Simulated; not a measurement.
# Sensitivity of the gradients in BeH2O2 to the input

Cell: a COD entry whose atoms were relaxed with r2SCAN, the cell held.

Space group P2_12_12_1 (No. 19); a = 4.5336, b = 4.6255, c = 7.0384 Å.

```csv
site,Wyckoff,site symmetry,x,y,z
Be,4a,1,0.0365,0.7002,0.6261
H5,4a,1,0.2727,0.0932,0.5687
H9,4a,1,0.3531,0.4245,0.7819
O13,4a,1,0.1824,0.1103,0.0495
O17,4a,1,0.1557,0.4080,0.7287
```

One atom of each set is listed.

Reference run. Method: Kohn–Sham DFT, r2SCAN, plane waves and PAW, scalar-relativistic, 500 eV cutoff, Γ-centred 5×5×3 k-points, Fermi–Dirac smearing 0.02 eV.

**Question.** The input is changed as follows: `basis.ecutwfc`: not typed → 18.4 Ry; `basis.xc_grid`: not typed → 4; `scf.algorithm`: not typed → density_mixing. What happens to V_zz (10²¹ V/m²) and η?

**Answer.** 

| site | V_zz reference | η reference | V_zz changed | η changed |
| --- | --- | --- | --- | --- |
| Be | 0.060 | 0.55 | 0.057 | 0.40 |
| H5 | 3.80 | 0.05 | 3.58 | 0.06 |
| H9 | 3.75 | 0.05 | 3.53 | 0.05 |
| O13 | 10.96 | 0.48 | 9.59 | 0.45 |
| O17 | 10.85 | 0.46 | 9.54 | 0.43 |

The largest change of V_zz is on O13, from 10.96 to 9.59. In per cent, |V_zz| changes by -6 on H, -12 on O (all sites that start above 0.5). At these positions, which the reference run relaxed to, the changed run has forces up to 0.5 eV/Å, so its atoms aren't at their own equilibrium. New warnings: cutoff below recommended. In the changed run the cutoff of 250 eV lies below the one recommended for these PAW files, so its values aren't converged ones.

Time and hardware: of two timed runs behind this (inputs of 20 atoms), the shorter took 16 s of wall time and the longer 2.2 min, on one thread of Arm Neoverse V2. Launch command: `dft run input.yaml --threads 1 --pin off --max-ram 3072MiB --backend cpu --events-out ev --progress --plain --runs-dir out`. The hosts were shared, and the program was a development build.
